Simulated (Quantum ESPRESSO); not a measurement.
# ZrO2 (P2_1/c) in Quantum ESPRESSO: further runs

The runs below take ZrO2 through band structure, with vdW-DF-C09, rev-vdW-DF2.

All numbers are computed with Quantum ESPRESSO 7.5; they aren't measurements. Logs are shortened: lines on timing, memory, paths and dates and some standing lists are left out, and cuts for length are marked.

**Measured values to compare with.**

From “The Role of Oxygen Vacancies in Phase Transition and the Optical Absorption Properties within Nanocrystalline ZrO2”, 2024, pmc:11173411, for a bulk crystal of ZrO2: band gap 5.83 eV (direct).

The runs below are set against these values where they give the same quantity.

### Step 1. The crystal as given

It takes space group P2_1/c (No. 14, monoclinic). Conventional cell: a = 5.149 Å, b = 5.202 Å, c = 5.323 Å, α = 90.00°, β = 99.16°, γ = 90.00°. Around Zr (site symmetry 1) lie 7 O at 2.05 to 2.27 Å. Around O (site symmetry 1) lie 3 Zr at 2.05 to 2.16 Å. O (site symmetry 1) has 4 Zr at 2.15 to 2.27 Å as nearest neighbours.

### Step 2. Band structure, vdW-DF-C09

Contents of pw.in:

```
&CONTROL
  calculation = 'scf'
  prefix = 'pwscf'
  outdir = './tmp'
  pseudo_dir = './pseudo'
  tprnfor = .true.
  tstress = .true.
  disk_io = 'low'
/
&SYSTEM
  ibrav = 0
  celldm(1) = 8
  nat = 12
  ntyp = 2
  ecutwfc = 84
  nbnd = 62
  input_dft = 'vdw-df-c09'
  occupations = 'smearing'
  smearing = 'fd'
  degauss = 0.00367493
/
&ELECTRONS
  conv_thr = 2.4d-09
  electron_maxstep = 120
  mixing_beta = 0.5
/
ATOMIC_SPECIES
Zr    91.2240 Zr.upf
O     15.9990 O.upf
CELL_PARAMETERS alat
  1.2162041122326   0.0000000000000   0.0000000000000
  0.0000000000000   1.2288652772676   0.0000000000000
 -0.2002547035835   0.0000000000000   1.2413513484057
ATOMIC_POSITIONS crystal
Zr     0.2762000000    0.4603000000    0.7090000000
Zr     0.7238000000    0.9603000000    0.7910000000
Zr     0.7238000000    0.5397000000    0.2910000000
Zr     0.2762000000    0.0397000000    0.2090000000
O      0.0694000000    0.1685000000    0.8463000000
O      0.9306000000    0.6685000000    0.6537000000
O      0.9306000000    0.8315000000    0.1537000000
O      0.0694000000    0.3315000000    0.3463000000
O      0.4490000000    0.7441000000    0.9792000000
O      0.5510000000    0.2441000000    0.5208000000
O      0.5510000000    0.2559000000    0.0208000000
O      0.4490000000    0.7559000000    0.4792000000
K_POINTS automatic
4 4 4 0 0 0
```

Contents of bands.in:

```
&CONTROL
  calculation = 'bands'
  prefix = 'pwscf'
  outdir = './tmp'
  pseudo_dir = './pseudo'
  disk_io = 'low'
  verbosity = 'high'
/
&SYSTEM
  ibrav = 0
  celldm(1) = 8
  nat = 12
  ntyp = 2
  ecutwfc = 84
  nbnd = 62
  input_dft = 'vdw-df-c09'
  occupations = 'smearing'
  smearing = 'fd'
  degauss = 0.00367493
/
&ELECTRONS
  conv_thr = 1d-08
  electron_maxstep = 120
  mixing_beta = 0.5
  diago_full_acc = .true.
  startingwfc = 'random'
/
ATOMIC_SPECIES
Zr    91.2240 Zr.upf
O     15.9990 O.upf
CELL_PARAMETERS alat
  1.2162041122326   0.0000000000000   0.0000000000000
  0.0000000000000   1.2288652772676   0.0000000000000
 -0.2002547035835   0.0000000000000   1.2413513484057
ATOMIC_POSITIONS crystal
Zr     0.2762000000    0.4603000000    0.7090000000
Zr     0.7238000000    0.9603000000    0.7910000000
Zr     0.7238000000    0.5397000000    0.2910000000
Zr     0.2762000000    0.0397000000    0.2090000000
O      0.0694000000    0.1685000000    0.8463000000
O      0.9306000000    0.6685000000    0.6537000000
O      0.9306000000    0.8315000000    0.1537000000
O      0.0694000000    0.3315000000    0.3463000000
O      0.4490000000    0.7441000000    0.9792000000
O      0.5510000000    0.2441000000    0.5208000000
O      0.5510000000    0.2559000000    0.0208000000
O      0.4490000000    0.7559000000    0.4792000000
K_POINTS crystal
60
 0.0000000000  0.0000000000  0.0000000000 1
 0.0000000000  0.0000000000  0.0833333333 1
 0.0000000000  0.0000000000  0.1666666667 1
 0.0000000000  0.0000000000  0.2500000000 1
 0.0000000000  0.0000000000  0.3333333333 1
 0.0000000000  0.0000000000  0.4166666667 1
 0.0000000000  0.0000000000  0.5000000000 1
-0.0867972206  0.0000000000  0.5142916403 1
-0.1735944412  0.0000000000  0.5285832806 1
-0.2603916618  0.0000000000  0.5428749209 1
-0.3471888824  0.0000000000  0.5571665611 1
-0.4339861030  0.0000000000  0.5714582014 1
-0.5000000000  0.0000000000  0.5000000000 1
-0.5000000000  0.0833333333  0.5000000000 1
-0.5000000000  0.1666666667  0.5000000000 1
-0.5000000000  0.2500000000  0.5000000000 1
-0.5000000000  0.3333333333  0.5000000000 1
-0.5000000000  0.4166666667  0.5000000000 1
-0.5000000000  0.5000000000  0.5000000000 1
-0.5660138970  0.5000000000  0.4285417986 1
-0.5528111176  0.5000000000  0.3428334389 1
-0.5396083382  0.5000000000  0.2571250791 1
-0.5264055588  0.5000000000  0.1714167194 1
-0.5132027794  0.5000000000  0.0857083597 1
-0.5000000000  0.5000000000  0.0000000000 1
-0.5000000000  0.4285714286  0.0000000000 1
-0.5000000000  0.3571428571  0.0000000000 1
-0.5000000000  0.2857142857  0.0000000000 1
-0.5000000000  0.2142857143  0.0000000000 1
-0.5000000000  0.1428571429  0.0000000000 1
-0.5000000000  0.0714285714  0.0000000000 1
-0.5000000000  0.0000000000  0.0000000000 1
-0.5110023162  0.0000000000  0.0714236331 1
-0.5220046323  0.0000000000  0.1428472662 1
-0.5330069485  0.0000000000  0.2142708993 1
-0.5440092647  0.0000000000  0.2856945324 1
-0.5550115808  0.0000000000  0.3571181655 1
-0.5660138970  0.0000000000  0.4285417986 1
-0.4339861030  0.5000000000  0.5714582014 1
-0.3616550858  0.5000000000  0.5595485012 1
-0.2893240687  0.5000000000  0.5476388009 1
-0.2169930515  0.5000000000  0.5357291007 1
-0.1446620343  0.5000000000  0.5238194005 1
-0.0723310172  0.5000000000  0.5119097002 1
 0.0000000000  0.5000000000  0.5000000000 1
 0.0000000000  0.5000000000  0.4285714286 1
 0.0000000000  0.5000000000  0.3571428571 1
 0.0000000000  0.5000000000  0.2857142857 1
 0.0000000000  0.5000000000  0.2142857143 1
 0.0000000000  0.5000000000  0.1428571429 1
 0.0000000000  0.5000000000  0.0714285714 1
 0.0000000000  0.5000000000  0.0000000000 1
 0.0000000000  0.0000000000  0.5000000000 1
 0.0000000000  0.0714285714  0.5000000000 1
 0.0000000000  0.1428571429  0.5000000000 1
 0.0000000000  0.2142857143  0.5000000000 1
 0.0000000000  0.2857142857  0.5000000000 1
 0.0000000000  0.3571428571  0.5000000000 1
 0.0000000000  0.4285714286  0.5000000000 1
 0.0000000000  0.5000000000  0.5000000000 1
```

Potentials or basis: PseudoDojo 0.4.1 SR PBE standard.

On the command line:

```
$ OMP_NUM_THREADS=1 pw.x -in pw.in > pw.out
$ OMP_NUM_THREADS=1 pw.x -in bands.in > bands.out
```

pw.out:

```text
This program is part of the open-source Quantum ESPRESSO suite
     for quantum simulation of materials; please cite
         "P. Giannozzi et al., J. Phys.:Condens. Matter 21 395502 (2009);
         "P. Giannozzi et al., J. Phys.:Condens. Matter 29 465901 (2017);
         "P. Giannozzi et al., J. Chem. Phys. 152 154105 (2020);
     in publications or presentations arising from this work. More details at

     IMPORTANT: XC functional enforced from input :
     Exchange-correlation= VDW-DF-C09
                           (   1   4  16   0   1   0   0)
     Any further DFT definition will be discarded
     Please, verify this is what you really want

     Message from routine setup:
     using ibrav=0 with symmetry is DISCOURAGED, use correct ibrav instead

     G-vector sticks info
     --------------------
     sticks:   dense  smooth     PW     G-vecs:    dense   smooth      PW
     Sum        2557    2557    721                98819    98819   14849

     Using Slab Decomposition

     bravais-lattice index     =            0
     lattice parameter (alat)  =       8.0000  a.u.
     unit-cell volume          =     949.8946 (a.u.)^3
     number of atoms/cell      =           12
     number of atomic types    =            2
     number of electrons       =        96.00
     number of Kohn-Sham states=           62
     kinetic-energy cutoff     =      84.0000  Ry
     charge density cutoff     =     336.0000  Ry
     scf convergence threshold =      2.4E-09
     mixing beta               =       0.5000
     number of iterations used =            8  plain     mixing
     Exchange-correlation= VDW-DF-C09
                           (   1   4  16   0   1   0   0)

     celldm(1)=   8.000000  celldm(2)=   0.000000  celldm(3)=   0.000000
     celldm(4)=   0.000000  celldm(5)=   0.000000  celldm(6)=   0.000000

     crystal axes: (cart. coord. in units of alat)
               a(1) = (   1.216204   0.000000   0.000000 )
               a(2) = (   0.000000   1.228865   0.000000 )
               a(3) = (  -0.200255   0.000000   1.241351 )

     reciprocal axes: (cart. coord. in units 2 pi/alat)
               b(1) = (  0.822230 -0.000000  0.132642 )
               b(2) = (  0.000000  0.813759 -0.000000 )
               b(3) = (  0.000000  0.000000  0.805574 )

     PseudoPot. # 1 for Zr read from file:
     Zr.upf
     Pseudo is Norm-conserving + core correction, Zval = 12.0
     Generated using ONCVPSP code by D. R. Hamann
     Using radial grid of 1622 points,  6 beta functions with:
                l(1) =   0
                l(2) =   0
                l(3) =   1
                l(4) =   1
                l(5) =   2
                l(6) =   2

     PseudoPot. # 2 for O  read from file:
[... 196 lines left out ...]
     5.3853   5.3909   5.8724   6.0026   6.0197   6.3559   7.2224   7.3854
     7.6454   7.8438   7.8953   7.9489   8.5561   8.5997   8.6480   8.6917
     8.8046   9.2554   9.3452   9.6224   9.8527   9.9482  10.2337  10.4472
    14.4277  14.7962  15.0607  15.3398  15.4301  15.8251  15.9305  16.2532
    16.2911  16.8460  16.8469  16.9900  17.2244  17.4226
[... 223 lines left out ...]
   -36.9245 -36.9054 -36.8920 -36.8748 -15.5576 -15.4195 -15.3317 -15.3296
   -15.3211 -15.1908 -15.0728 -15.0691 -14.9894 -14.9597 -14.9351 -14.9038
    -6.5026  -5.9888  -5.9157  -5.7325  -5.5954  -5.2673  -5.1676  -5.1336
     5.3862   5.9026   6.0018   6.1769   6.2367   6.3591   6.9498   7.1553
     7.3117   7.5284   7.9120   7.9339   8.3302   8.6918   8.8256   8.8571
     8.9927   9.1820   9.1945   9.5701   9.7345   9.8929  10.0312  10.3736
    14.0729  14.9544  15.0015  15.1755  15.6010  15.6098  15.8650  16.1077
    16.7816  16.8703  16.9600  17.0178  17.5857  17.7531

          k =-0.4111 0.0000 0.1351 ( 12373 PWs)   bands (ev):

   -36.9213 -36.8994 -36.8984 -36.8776 -15.5344 -15.4173 -15.3776 -15.3746
   -15.2755 -15.2184 -15.1335 -15.0419 -14.9599 -14.9429 -14.9334 -14.8742
    -6.3914  -5.9953  -5.8899  -5.7419  -5.5399  -5.3033  -5.2996  -5.1624
     5.7379   5.9045   6.1294   6.1497   6.2405   6.4235   6.8271   7.2335
     7.3097   7.6287   7.7783   8.1411   8.1633   8.5756   8.7505   8.9035
     8.9800   9.1359   9.2957   9.3548   9.6233   9.6420   9.8796  10.3549
    14.1221  14.6372  15.0930  15.2537  15.5618  15.7207  15.9073  15.9386
    16.6172  16.8706  17.0814  17.1565  17.7006  17.9777
[... 14 lines left out ...]
   -36.9199 -36.9063 -36.8913 -36.8792 -15.5448 -15.4485 -15.3778 -15.3687
   -15.2962 -15.2060 -15.0514 -15.0292 -14.9789 -14.9543 -14.9206 -14.9031
    -6.4414  -5.9557  -5.8951  -5.8225  -5.5746  -5.3482  -5.1777  -5.1189
     5.6817   5.9805   6.0658   6.2123   6.3816   6.6790   6.8873   7.2987
     7.3393   7.5330   7.8384   8.0164   8.2636   8.3425   8.5060   8.6436
     8.9656   9.3187   9.3221   9.3708   9.5925   9.7915   9.8471  10.1001
    14.3626  14.5906  15.0949  15.3072  15.7011  15.7040  15.9493  16.0555
    16.2129  16.5893  17.2928  17.4915  17.7458  17.8710

          k =-0.4111 0.2034 0.1351 ( 12343 PWs)   bands (ev):

   -36.9174 -36.9028 -36.8950 -36.8814 -15.5682 -15.5099 -15.4687 -15.3908
   -15.2337 -15.1454 -15.0418 -15.0048 -14.9695 -14.9363 -14.9122 -14.8837
    -6.4275  -6.0298  -5.9937  -5.9374  -5.3967  -5.3245  -5.1534  -5.0799
     5.9101   5.9947   6.1421   6.2753   6.4027   6.6677   6.9913   7.0688
     7.2211   7.5203   7.9496   8.0467   8.3908   8.4400   8.5581   8.7807
     8.8771   9.0702   9.1460   9.2677   9.4282   9.6763   9.8246  10.1057
    14.2808  14.7442  14.8081  15.3823  15.5675  15.6394  15.8638  16.0361
    16.3833  16.6470  16.8832  17.3988  17.7189  17.9072

          k =-0.4111 0.2034-0.4691 ( 12350 PWs)   bands (ev):

   -36.9094 -36.9094 -36.8889 -36.8889 -15.5622 -15.5622 -15.4940 -15.4940
   -15.1086 -15.1086 -15.0455 -15.0455 -14.9504 -14.9504 -14.8646 -14.8646
    -6.2891  -6.2891  -6.0193  -6.0193  -5.2357  -5.2357  -5.1316  -5.1316
     6.0354   6.0354   6.3945   6.3945   6.5580   6.5580   6.8322   6.8322
     7.5796   7.5796   7.9304   7.9304   8.2440   8.2440   8.5873   8.5873
     9.0446   9.0446   9.0990   9.0990   9.6682   9.6682   9.8175   9.8175
    14.3286  14.3286  15.2130  15.2130  15.4200  15.4200  16.0574  16.0574
    16.3772  16.3772  17.1101  17.1101  17.7447  17.7447

          k =-0.4111-0.4069-0.0663 ( 12328 PWs)   bands (ev):

   -36.9109 -36.9109 -36.8874 -36.8874 -15.5104 -15.5104 -15.3987 -15.3987
   -15.2411 -15.2411 -15.0492 -15.0492 -14.9374 -14.9374 -14.9026 -14.9026
    -6.2284  -6.2284  -5.8170  -5.8170  -5.4679  -5.4679  -5.1691  -5.1691
     6.1117   6.1117   6.3837   6.3837   6.5300   6.5300   6.8949   6.8949
     7.5592   7.5592   7.8283   7.8283   8.3932   8.3932   8.6267   8.6267
     8.8988   8.8988   9.0826   9.0826   9.5190   9.5190   9.8832   9.8832
    14.7043  14.7043  15.0370  15.0370  15.8299  15.8299  15.9830  15.9830
    16.2203  16.2203  17.5490  17.5490  17.6301  17.6301

          k =-0.4111-0.4069 0.1351 ( 12342 PWs)   bands (ev):

   -36.9092 -36.9092 -36.8891 -36.8891 -15.5770 -15.5770 -15.4898 -15.4898
   -15.1218 -15.1218 -15.0072 -15.0072 -14.9352 -14.9352 -14.8922 -14.8922
    -6.3218  -6.3218  -6.0271  -6.0271  -5.2492  -5.2492  -5.0831  -5.0831
     6.2071   6.2071   6.3648   6.3648   6.4888   6.4888   6.9335   6.9335
     7.7087   7.7087   7.9019   7.9019   8.0500   8.0500   8.6868   8.6868
     8.9818   8.9818   9.1844   9.1844   9.4183   9.4183   9.7466   9.7466
    14.6049  14.6049  15.0419  15.0419  15.6187  15.6187  15.9012  15.9012
    16.3229  16.3229  17.1297  17.1297  17.7438  17.7439

          k =-0.4111-0.4069-0.4691 ( 12316 PWs)   bands (ev):

   -36.9071 -36.9071 -36.8911 -36.8911 -15.6149 -15.6149 -15.5629 -15.5629
   -15.0330 -15.0330 -14.9658 -14.9658 -14.9520 -14.9520 -14.8783 -14.8783
    -6.4031  -6.4031  -6.1568  -6.1568  -5.1131  -5.1131  -5.0068  -5.0068
     6.1468   6.1468   6.4261   6.4261   6.6149   6.6149   6.9813   6.9813
     7.7270   7.7270   7.8330   7.8330   8.2098   8.2098   8.3365   8.3365
     8.9595   8.9595   9.2336   9.2336   9.4407   9.4407   9.7529   9.7529
    14.4990  14.4990  15.0382  15.0382  15.4525  15.4525  15.7492  15.7492
    16.6002  16.6002  16.6691  16.6691  17.8050  17.8050

     the Fermi energy is    11.6694 ev

!    total energy              =    -670.95159178 Ry
     estimated scf accuracy    <          7.2E-10 Ry
     smearing contrib. (-TS)   =      -0.00000000 Ry
     internal energy E=F+TS    =    -670.95159178 Ry

     The total energy is F=E-TS. E is the sum of the following terms:
     one-electron contribution =    -128.24544413 Ry
     hartree contribution      =     121.52529790 Ry
     xc contribution           =    -147.15449637 Ry
     ewald contribution        =    -517.07694918 Ry

     convergence has been achieved in  12 iterations

     Forces acting on atoms (cartesian axes, Ry/au):

     atom    1 type  1   force =     0.00182814   -0.00466180    0.00321071
     atom    2 type  1   force =    -0.00182814   -0.00466180   -0.00321071
     atom    3 type  1   force =    -0.00182814    0.00466180   -0.00321071
     atom    4 type  1   force =     0.00182814    0.00466180    0.00321071
     atom    5 type  2   force =    -0.00124827   -0.00015782   -0.00210144
     atom    6 type  2   force =     0.00124827   -0.00015782    0.00210144
     atom    7 type  2   force =     0.00124827    0.00015782    0.00210144
     atom    8 type  2   force =    -0.00124827    0.00015782   -0.00210144
     atom    9 type  2   force =    -0.00053278   -0.00395666   -0.00077857
     atom   10 type  2   force =     0.00053278   -0.00395666    0.00077857
     atom   11 type  2   force =     0.00053278    0.00395666    0.00077857
     atom   12 type  2   force =    -0.00053278    0.00395666   -0.00077857

     Total force =     0.015222     Total SCF correction =     0.000027

     Computing stress (Cartesian axis) and pressure

          total   stress  (Ry/bohr**3)                   (kbar)     P=      -14.09
  -0.00010501   0.00000000  -0.00002594          -15.45        0.00       -3.82
   0.00000000  -0.00006807   0.00000000            0.00      -10.01        0.00
  -0.00002594   0.00000000  -0.00011437           -3.82        0.00      -16.82

=------------------------------------------------------------------------------=
   JOB DONE.
=------------------------------------------------------------------------------=
```

Wall time 37 min (1 thread of Arm Neoverse V1, shared host); peak memory 0.83 GiB.

What came out:

```
Free energy             : -9128.7615 eV
Pressure                : -1.4 GPa
Largest force           : 0.153 eV/Å
Band gap on the k mesh  : 3.63 eV, indirect (least direct gap 3.70 eV)
Band gap along the path : 3.63 eV, indirect (least direct gap 3.67 eV)
```

Forces in eV/Å, atoms in the order of the input:
```
Zr   0.047 -0.120  0.083
Zr  -0.047 -0.120 -0.083
Zr  -0.047  0.120 -0.083
Zr   0.047  0.120  0.083
O   -0.032 -0.004 -0.054
O    0.032 -0.004  0.054
O    0.032  0.004  0.054
O   -0.032  0.004 -0.054
O   -0.014 -0.102 -0.020
O    0.014 -0.102  0.020
O    0.014  0.102  0.020
O   -0.014  0.102 -0.020
```

Levels at the corners of the path, in eV from the valence-band top:
```
point  band 46  band 47  band 48  band 49  band 50  band 51
    Γ    -0.50    -0.21     0.00     3.98     4.35     4.61
    Y    -0.75    -0.46    -0.46     4.22     4.22     4.51
    H    -0.73    -0.62    -0.33     3.75     3.91     4.81
    C    -0.93    -0.48    -0.48     3.82     3.82     4.87
    E    -1.01    -0.69    -0.69     4.05     4.05     4.59
   M1    -0.99    -0.68    -0.68     4.06     4.06     4.62
    A    -0.93    -0.56    -0.56     4.26     4.26     4.59
    X    -0.55    -0.42    -0.07     3.63     4.51     4.55
   H1    -0.73    -0.62    -0.33     3.75     3.91     4.81
    M    -0.99    -0.68    -0.68     4.06     4.06     4.62
    D    -0.88    -0.64    -0.64     4.33     4.33     4.48
    Z    -0.82    -0.43    -0.43     4.48     4.48     4.87
    Y    -0.75    -0.46    -0.46     4.22     4.22     4.51
    D    -0.88    -0.64    -0.64     4.33     4.33     4.48
```

Caveat: the potentials were made for another functional, which shifts forces and pressure; some levels on the path didn't converge.

(Part 1 of 2 ends here.)
